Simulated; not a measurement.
# Cu2S (Fm-3m): convergence with wavefunction cutoff

Aim: find how far wavefunction cutoff must go before the results for Cu2S settle, at r2SCAN+U. This setting moves, with any that are tied to it; all else stays.

Program: an electronic-structure code. These are calculated values, not measurements. Logs are shortened: lines on timing, memory, paths and dates and some standing lists are left out, and cuts for length are marked.

## Step 1: The structure

The structure is cubic, space group Fm-3m (No. 225). The conventional cell has a = 5.553 Å, b = 5.553 Å, c = 5.553 Å, α = 90.00°, β = 90.00°, γ = 90.00°. Cu (site symmetry -43m) has 4 S at 2.40 Å as nearest neighbours. S (site symmetry m-3m) is surrounded by 8 Cu at 2.40 Å.

The cell comes from a database or a generator and needn't be the stable form of this composition.

## Step 2: With wavefunction cutoff 400 eV

input.yaml reads:

```yaml
crystal:
  lattice:
    - [0.0, 2.776478, 2.776478]
    - [2.776478, 0.0, 2.776478]
    - [2.776478, 2.776478, 0.0]
  atoms:
    - { symbol: Cu, position: [0.25, 0.25, 0.25] }
    - { symbol: Cu, position: [0.75, 0.75, 0.75] }
    - { symbol: S, position: [0.0, 0.0, 0.0] }
hamiltonian:
  xc: r2scan
  pseudopotentials: { kind: paw, level: accurate }
  hubbard: { sites: [{ species: Cu, l: d, u_eff: 4.0 }] }
kpoints:
  mp_grid: { grid: [7, 7, 7] }
scf:
  occupations: { method: fermi_dirac, width: 0.05 }
output:
  forces: true
  stress: true
  eigenvalues: true
basis:
  ecutwfc: "400 eV"
```

Potentials or basis: built-in PAW earlier set.

On the command line:

```bash
$ dft run input.yaml --threads 2 --pin off --max-ram 5632MiB --backend cpu --events-out ev --progress --plain --runs-dir out
```

Run time: 2.6 s. Hardware: 2 threads of Arm Neoverse V1, shared host; peak memory 0.41 GiB.

Results:

| Item | Value |
| --- | --- |
| Free energy | -14161.7628 eV |
| Pressure | 1.3 GPa |
| Band gap on the k mesh | 0.18 eV, direct |

## Step 3: With wavefunction cutoff 500 eV

input.yaml: that of step 2 with these lines changed.

```diff
@@ -22,2 +22,2 @@
 basis:
-  ecutwfc: "400 eV"
+  ecutwfc: "500 eV"
```

Potentials or basis: built-in PAW earlier set.

On the command line:

```bash
$ dft run input.yaml --threads 2 --pin off --max-ram 5632MiB --backend cpu --events-out ev --progress --plain --runs-dir out
```

Run time: 3 s. Hardware: 2 threads of Arm Neoverse V1, shared host; peak memory 0.47 GiB.

What came out:

```yaml
Free_energy: -14167.7428 eV
Pressure: 1.0 GPa
Band_gap_on_the_k_mesh: 0.15 eV, direct
```

## Step 4: With wavefunction cutoff 600 eV

input.yaml: that of step 3 with these lines changed.

```diff
@@ -22,2 +22,2 @@
 basis:
-  ecutwfc: "500 eV"
+  ecutwfc: "600 eV"
```

On the command line:

```bash
$ dft run input.yaml --threads 2 --pin off --max-ram 5632MiB --backend cpu --events-out ev --progress --plain --runs-dir out
```

Wall time 4.1 s (2 threads of Arm Neoverse V1, shared host); peak memory 0.53 GiB.

What came out:

```
Free energy            : -14168.0630 eV
Pressure               : 0.9 GPa
Band gap on the k mesh : 0.13 eV, direct
```

## Step 5: With wavefunction cutoff 700 eV

input.yaml: that of step 4 with these lines changed.

```diff
@@ -22,2 +22,2 @@
 basis:
-  ecutwfc: "600 eV"
+  ecutwfc: "700 eV"
```

On the command line:

```bash
$ dft run input.yaml --threads 2 --pin off --max-ram 5632MiB --backend cpu --events-out ev --progress --plain --runs-dir out
```

It took 4.8 s on 2 threads of Arm Neoverse V1, shared host; peak memory 0.61 GiB.

Results:

```yaml
Free_energy: -14168.0678 eV
Pressure: 0.9 GPa
Band_gap_on_the_k_mesh: 0.13 eV, direct
```

## Step 6: With wavefunction cutoff 850 eV

input.yaml: that of step 5 with these lines changed.

```diff
@@ -22,2 +22,2 @@
 basis:
-  ecutwfc: "700 eV"
+  ecutwfc: "850 eV"
```

Potentials or basis: built-in PAW earlier set.

On the command line:

```bash
$ dft run input.yaml --threads 2 --pin off --max-ram 5632MiB --backend cpu --events-out ev --progress --plain --runs-dir out
```

Run time: 5.8 s. Hardware: 2 threads of Arm Neoverse V1, shared host; peak memory 0.72 GiB.

Results (log left out):

```
Free energy            : -14168.0805 eV
Pressure               : 0.9 GPa
Band gap on the k mesh : 0.13 eV, direct
```

## Step 7: With wavefunction cutoff 1000 eV

input.yaml: that of step 6 with these lines changed.

```diff
@@ -22,2 +22,2 @@
 basis:
-  ecutwfc: "850 eV"
+  ecutwfc: "1000 eV"
```

On the command line:

```bash
$ dft run input.yaml --threads 2 --pin off --max-ram 5632MiB --backend cpu --events-out ev --progress --plain --runs-dir out
```

Wall time 7 s (2 threads of Arm Neoverse V1, shared host); peak memory 0.88 GiB.

It converged, with:

```yaml
Free_energy: -14168.0831 eV
Pressure: 0.9 GPa
Band_gap_on_the_k_mesh: 0.13 eV, direct
```

## Step 8: With wavefunction cutoff 1200 eV

input.yaml: that of step 7 with these lines changed.

```diff
@@ -22,2 +22,2 @@
 basis:
-  ecutwfc: "1000 eV"
+  ecutwfc: "1200 eV"
```

On the command line:

```bash
$ dft run input.yaml --threads 2 --pin off --max-ram 5632MiB --backend cpu --events-out ev --progress --plain --runs-dir out
```

Wall time 8.4 s (2 threads of Arm Neoverse V1, shared host); peak memory 0.92 GiB.

It converged, with:

```yaml
Free_energy: -14168.0836 eV
Pressure: 0.9 GPa
Band_gap_on_the_k_mesh: 0.13 eV, direct
```

## Step 9: With wavefunction cutoff 1400 eV

input.yaml: that of step 8 with these lines changed.

```diff
@@ -22,2 +22,2 @@
 basis:
-  ecutwfc: "1200 eV"
+  ecutwfc: "1400 eV"
```

Potentials or basis: built-in PAW earlier set.

On the command line:

```bash
$ dft run input.yaml --threads 2 --pin off --max-ram 5632MiB --backend cpu --events-out ev --progress --plain --runs-dir out
```

It took 9.4 s on 2 threads of Arm Neoverse V1, shared host; peak memory 1.1 GiB.

Results (log left out):

```
Free energy            : -14168.0847 eV
Pressure               : 0.9 GPa
Band gap on the k mesh : 0.13 eV, direct
```

## Step 10: With wavefunction cutoff 1700 eV

input.yaml: that of step 9 with these lines changed.

```diff
@@ -22,2 +22,2 @@
 basis:
-  ecutwfc: "1400 eV"
+  ecutwfc: "1700 eV"
```

Potentials or basis: built-in PAW earlier set.

On the command line:

```bash
$ dft run input.yaml --threads 2 --pin off --max-ram 5632MiB --backend cpu --events-out ev --progress --plain --runs-dir out
```

The log of the run:

```text
Warning: RAYON_NUM_THREADS=2 ignored (pool sized by the plan → 2); use --threads N
Cu: projections on atomic orbitals take those of the free atom [Ne] 3s2 3p6 3d10 4s1, of charge +0.00 (hamiltonian.pseudopotentials.projection_atoms); the dataset's partial waves leave at most 8.9e-8 of an orbital's norm unspanned inside its sphere
S: projections on atomic orbitals take those of the free atom [Ne] 3s2 3p4, of charge +0.00 (hamiltonian.pseudopotentials.projection_atoms); the dataset's partial waves leave at most 3.8e-8 of an orbital's norm unspanned inside its sphere
Engine: dft, aarch64-unknown-linux-gnu
Pseudopotentials: kind: paw, level: accurate
Pseudopotential: Cu, paw, valence charge 19, recommended cutoff 1050 eV (high), Cu.paw
Pseudopotential: S, paw, valence charge 6, recommended cutoff 580 eV (normal), S.paw#accurate
Functional definition: r2SCAN
  parameter k0 = 0.174
  parameter k1 = 0.065
  parameter a1 = 4.9479
  exchange = r2scan_x(k0 = k0, k1 = k1, a1 = a1)
  correlation = r2scan_c
Crystal: 3 atoms, lattice volume = 42.807 Å³
Basis set: ecut = 1700 eV, 6855 PW (Γ), exchange–correlation on 216×216×216 points (64 copies of the dense FFT grid, shifted against one another)
Bands: 27, of which v1, the nominal top of the filled ones, is band 22 counted from 1 (21 counted from 0)
Symmetry: 48 space group operations
Space group: Fm-3m (ITA 225), of the structure as read, at distance tolerance 3.5e-5 Å
k-points: 20 of 343
Non-local potential: Cu, projectors of the file, l = 0: 3, l = 1: 3, l = 2: 3, l = 3: 1, l = 4: 1
Non-local potential: S, projectors of the file, l = 0: 3, l = 1: 3, l = 2: 2, l = 3: 1, l = 4: 1
PAW form: soft (Blöchl's): semilocal exchange-correlation on the pseudo side does not see the compensation charge
PAW frozen core: Cu, regenerated for the run's functional (the file was generated under x = pbe(κ = 0.804, μ = 0.2195149727645171), c = pbe(β = 0.06672455060314922))
PAW frozen core: S, as the file was generated: its core relaxes under this functional
PAW one-centre angular grid: Cu, 590 points (default); XC on 160 Gauss nodes
PAW one-centre angular grid: S, 302 points (default); XC on 160 Gauss nodes
Initial density: superposition of atomic densities (chi_scale 0.1, normalization cell, long waves kept (reshape's long-wave potential 0.00 eV rms))
Initial wavefunctions: pseudopotential atomic-orbital guess
Functional: x = r2scan, c = r2scan; τ floored in thin density (d = 2e-4 eV/Å³)
iter 1 solved again at ethr=2.42e-4 eV; its pass at ethr=3.10e-3 eV (dr2=1.06e-1 eV) is discarded
SCF iter   1: F=—  HF=-14168.035068 eV  |F-HF|=—  |Δ(HF+E_count)|=         —  Δρ=2.11e-2  dr2=1.08e-1  dr2_τ=1.57e-2  ethr=2.42e-4  ⟨swp⟩=1.1  Hψ=2970  notcnv=0
preconditioner: auto → Kerker (q_TF=auto, 2.741 Å⁻¹)  [metal: Δε(μ)=0.109 eV  Ē_g=10.701 eV  σ=0.050 eV  W_gap=0.44  n_scr=14 (ndim 8)  ℏωp=30.0 eV  f_vac=0.032  D(μ)=0.07/eV (n_scr^D=0)]
SCF iter   2: F=—  HF=-14168.074108 eV  |F-HF|=—  |Δ(HF+E_count)|=   3.90e-2  Δρ=1.38e-2  dr2=5.44e-2  dr2_τ=5.96e-3  ethr=2.42e-4  ⟨swp⟩=2.0  Hψ=639  notcnv=0
preconditioner: auto → none  [insulator: Δε(μ)=0.131 eV  Ē_g=10.687 eV  σ=0.050 eV  W_gap=0.52  n_scr=14 (ndim 8)  ℏωp=30.0 eV  f_vac=0.036  D(μ)=0.07/eV (n_scr^D=0)  ε∞_Penn≈8.9]
SCF iter   3: F=—  HF=-14168.089048 eV  |F-HF|=—  |Δ(HF+E_count)|=   1.49e-2  Δρ=6.33e-3  dr2=1.37e-2  dr2_τ=5.13e-4  ethr=1.24e-4  ⟨swp⟩=2.8  Hψ=922  notcnv=0
SCF iter   4: F=—  HF=-14168.085795 eV  |F-HF|=—  |Δ(HF+E_count)|=   3.25e-3  Δρ=2.81e-3  dr2=1.71e-3  dr2_τ=1.54e-4  ethr=3.11e-5  ⟨swp⟩=2.0  Hψ=888  notcnv=0
SCF iter   5: F=—  HF=-14168.085673 eV  |F-HF|=—  |Δ(HF+E_count)|=   1.22e-4  Δρ=5.46e-4  dr2=1.03e-4  dr2_τ=4.78e-5  ethr=3.89e-6  ⟨swp⟩=2.1  Hψ=985  notcnv=0
SCF iter   6: F=—  HF=-14168.085708 eV  |F-HF|=—  |Δ(HF+E_count)|=   3.44e-5  Δρ=1.31e-4  dr2=7.45e-6  dr2_τ=6.37e-7  ethr=2.35e-7  ⟨swp⟩=2.0  Hψ=796  notcnv=0
SCF iter   7: F=—  HF=-14168.085679 eV  |F-HF|=—  |Δ(HF+E_count)|=   2.81e-5  Δρ=2.98e-5  dr2=2.14e-7  dr2_τ=1.89e-8  ethr=1.69e-8  ⟨swp⟩=2.0  Hψ=803  notcnv=0
SCF iter   8: F=-14168.085680 eV  HF=-14168.085680 eV  |F-HF|=2.13e-9  |Δ(HF+E_count)|=   1.48e-7  Δρ=3.41e-6  dr2=4.03e-9  dr2_τ=2.78e-10  ethr=2.27e-10  ⟨swp⟩=7.1  Hψ=2388  notcnv=0
SCF 1 converged in 8 iterations: F = -14168.085680 eV  dr2 = 4.03e-9
SCF converged after 8 iterations
Free energy (F): -14168.085680 eV
Harris-Foulkes:  -14168.085680 eV  (|F-HF|=2.13e-9)
Internal energy: -14168.085111 eV  (E = F + TS)
E sigma→0 (E₀):  -14168.085395 eV
Entropy (-TS):   -0.000569 eV (-0.190 meV/atom)
Fermi energy:    12.574001 eV
--- Per-component energies (eV) ---
  E_band       = -898.032278
  E_kinetic    = 1242.599543
  E_local      = -10612.598631  (includes V_loc(G=0)·N_el)
  E_nonlocal   = 1037.639939
  E_hartree    = 4032.283311
  E_xc         = -357.182467
  E_vxc        = -471.136983  (∫ρ·V_xc dr)
  E_hubbard    = 0.420891  (on-site DFT+U / exact-exchange correction)
  E_vhub       = -38.732724  (the Hubbard potential's part of the band-sum identity)
  E_paw        = -3510.319227  (= ΣΔE_a, less E_core_relax)
  E_vpaw       = -157.803706  (= ΣTr[D̂ρ^β], less what the cores' own moments, if any, meet on the grid)
  E_core_relax = -0.045397  (the energy of the cores' relaxation)
  E_aug_tail   = 0.000141  (compensation charges beyond the density's cutoff)
  E_vtau       = 37.428466  (kinetic-family band-sum trace: ∫τ·v_τ [+ j·A + Jᵃ·Aᵃ] dr)
  E_ewald      = -6000.282829
  E_core_change = -0.600385  (= ΣΔE_core)
  E_smearing   = -0.000569  (= −TS)
  E_closure    = -0.000000  (closes the sum)
  Σ components = -14168.085680   (vs F -14168.085680, Δ=0.00e0)
--- Forces (eV/Å), atoms counted from 1 ---
  atom   1  Cu    -0.00000000     0.00000000    -0.00000000
  atom   2  Cu     0.00000000     0.00000000     0.00000000
  atom   3  S     -0.00000000     0.00000000     0.00000000
  max |Σ_I F_I| component: 3.94e-30 eV/Å
--- Stress (GPa, compression-positive) ---
        0.879532      -0.000000      -0.000000
        0.000000       0.879532       0.000000
       -0.000000      -0.000000       0.879532
  P = ⅓ Tr σ = 0.8795 GPa (8.795 kbar)
--- Band table (eV; the first three rows and the last of 20) ---
  k-point 0: bands = ["-102.7124", "-102.7083", "-58.5956", "-58.5956", "-58.5956", "-58.5776", "-58.5776", "-58.5776", "-3.0041", "6.1469", "6.1469", "6.1469", "7.6433", "7.6433", "9.1701", "9.1701", "9.1701", "9.6274", "9.6274", "12.4693", "12.4693", "12.4693", "12.6019", "16.8065", "16.8065", "16.8065", "22.7337"]
  k-point 1: bands = ["-102.7122", "-102.7085", "-58.5948", "-58.5948", "-58.5948", "-58.5786", "-58.5786", "-58.5786", "-2.8713", "5.9538", "6.2164", "6.2164", "7.7169", "7.7169", "9.0700", "9.1014", "9.1014", "9.4883", "9.4883", "11.2608", "12.2647", "12.2647", "13.6158", "16.7203", "17.2916", "17.2916", "22.1784"]
  k-point 2: bands = ["-102.7117", "-102.7091", "-58.5925", "-58.5925", "-58.5925", "-58.5813", "-58.5813", "-58.5813", "-2.5511", "5.5390", "6.3848", "6.3848", "7.9367", "7.9367", "8.8354", "8.8961", "8.8961", "9.1582", "9.1582", "10.0001", "11.9476", "11.9476", "14.0201", "17.6546", "17.9628", "17.9628", "21.9828"]
  k-point 19: bands = ["-102.7117", "-102.7114", "-58.5989", "-58.5975", "-58.5895", "-58.5845", "-58.5764", "-58.5750", "-1.9854", "5.5607", "5.9482", "7.0090", "7.9913", "8.1585", "8.2286", "8.7208", "8.8065", "8.8701", "9.0581", "9.1589", "10.1354", "10.3089", "16.3873", "17.8806", "18.5359", "19.1928", "22.7825"]
Occupation matrices written to <dir>
```

occupation_matrices:

```text
# The occupation matrices of the corrected shells as a run of the program 0.0.0 ended. An entry of
# hamiltonian.hubbard.sites starts from them by `starting_ns: <path of this file>`, where that key's refused
# combinations let it.
# Free energy -14168.085680 eV.
# projection_atom_Cu: [Ne] 3s2 3p6 3d10 4s1
[... 25 lines left out ...]
  site1_d:
    matrix:
      - [0.9912091792501354, 1.6940658945086007e-21, 8.470329472543003e-22, -2.7403209909571125e-17, -1.0672615135404184e-19]
      - [5.082197683525802e-21, 0.988131042020155, -1.3721933745519665e-19, 0.0, -6.098637220230962e-20]
      - [-2.625802136488331e-20, -1.1180834903756764e-19, 0.9881310420201549, -1.0164395367051604e-20, -6.776263578034403e-21]
      - [-2.3242584072658e-17, -3.3881317890172014e-21, -3.7269449679189215e-20, 0.9912091792501359, 7.453889935837843e-20]
      - [-1.0672615135404184e-19, -6.776263578034403e-20, 6.776263578034403e-21, 6.098637220230962e-20, 0.988131042020155]
```

Wall time 14 s (2 threads of Arm Neoverse V1, shared host); peak memory 1.3 GiB.

What came out:

* Free energy: -14168.0857 eV
* Pressure: 0.9 GPa
* Band gap on the k mesh: 0.13 eV, direct

## Step 11: The series at a glance

| wavefunction cutoff | energy less the tightest run, at zero smearing (meV/atom) | pressure (GPa) | gap on the mesh (eV) | SCF cycles | CPU time (s) | peak memory (GiB) |
| --- | --- | --- | --- | --- | --- | --- |
| 400 eV | 2107.59 | 1.30 | 0.175 | 7 | 4.8 | 0.41 |
| 500 eV | 114.28 | 0.97 | 0.146 | 8 | 5.7 | 0.47 |
| 600 eV | 7.55 | 0.88 | 0.131 | 8 | 7.7 | 0.53 |
| 700 eV | 5.96 | 0.88 | 0.131 | 8 | 9.2 | 0.61 |
| 850 eV | 1.74 | 0.88 | 0.132 | 8 | 11 | 0.72 |
| 1000 eV | 0.85 | 0.88 | 0.133 | 8 | 14 | 0.88 |
| 1200 eV | 0.68 | 0.88 | 0.133 | 8 | 16 | 0.92 |
| 1400 eV | 0.33 | 0.88 | 0.133 | 8 | 18 | 1.1 |
| 1700 eV | 0.00 | 0.88 | 0.133 | 8 | 27 | 1.3 |

Against the tightest run, the energy stays within 1 meV/atom from 1000 eV on; the pressure stays within 0.1 GPa from 500 eV on; the gap on the mesh stays within 0.01 eV from 600 eV on. The tightest run that finished is the yardstick and may itself not be fully converged.

Caveats: odd divisions of the mesh miss points on the zone boundary, where band edges often lie, so the gap on the mesh can be too wide; the PAW data sets come from PBE, with cores solved anew for the run's functional, which leaves a small shift of forces and pressure.
